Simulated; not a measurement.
# ScCu: one input, then a changed one

The cell comes from COD entry 1523972, which wasn't checked; take it as a given geometry. The listed cell was then made from it by scaling, straining or moving an atom.

First run: DFT, r2SCAN, PAW with the program's default frozen-core files, scalar-relativistic.

Command: `dft run input.yaml --threads 1 --pin off --max-ram 2048MiB --backend cpu --events-out ev --progress --plain --runs-dir out` The run took 120 s on 1 thread of Arm Neoverse V1, on a shared host, peak memory 0.59 GiB.

```yaml
crystal:
  lattice:
    - [3.256, 0.0, 0.0]
    - [0.0, 3.256, 0.0]
    - [0.0, 0.0, 3.256]
  atoms:
    - { symbol: Sc, position: [0.56091236, 0.4610814, 0.51053769] }
    - { symbol: Cu, position: [-0.02112105, -0.05585956, -0.05116109] }
kpoints:
  mp_grid: { grid: [7, 7, 7] }
scf:
  occupations: { method: fermi_dirac, width: 0.05 }
hamiltonian:
  xc: r2scan
  pseudopotentials: { kind: paw }
output:
  forces: true
  stress: true
  efg: { contact_densities: true }
  write_density: true
  write_potential: true
  elf: true
  volumetric_format: npy
relax:
  f_tol: 0.01
  max_steps: 80
```

Result: converged; relaxed volume 17.259 Å³/atom; 26 SCF iterations in all.

A second run of a changed input logged this at its end:

```
Error: YAML parse error: error: line 25 column 12: unknown unit factor `ev` — a unit is read by its exact case: `eV` is a unit here, `ev` is not
  --> <input>:25:12
   |
23 |   max_steps: 80
24 | basis:
25 |   ecutwfc: "520 ev"
   |            ^ unknown unit factor `ev` — a unit is read by its exact case: `eV` is a unit here, `ev` is not
```

Question: What was wrong with the input?

Answer: A cutoff in the wrong unit, by this change (others could give a like log):
```diff
@@ -11,4 +11,5 @@
 scf:
   occupations: { method: fermi_dirac, width: 0.05 }
+  max_iter: 60
 hamiltonian:
   xc: r2scan
@@ -18,10 +19,8 @@
   stress: true
   efg: { contact_densities: true }
-  write_density: true
-  write_potential: true
-  elf: true
-  volumetric_format: npy
 relax:
   f_tol: 0.01
   max_steps: 80
+basis:
+  ecutwfc: "520 ev"
```
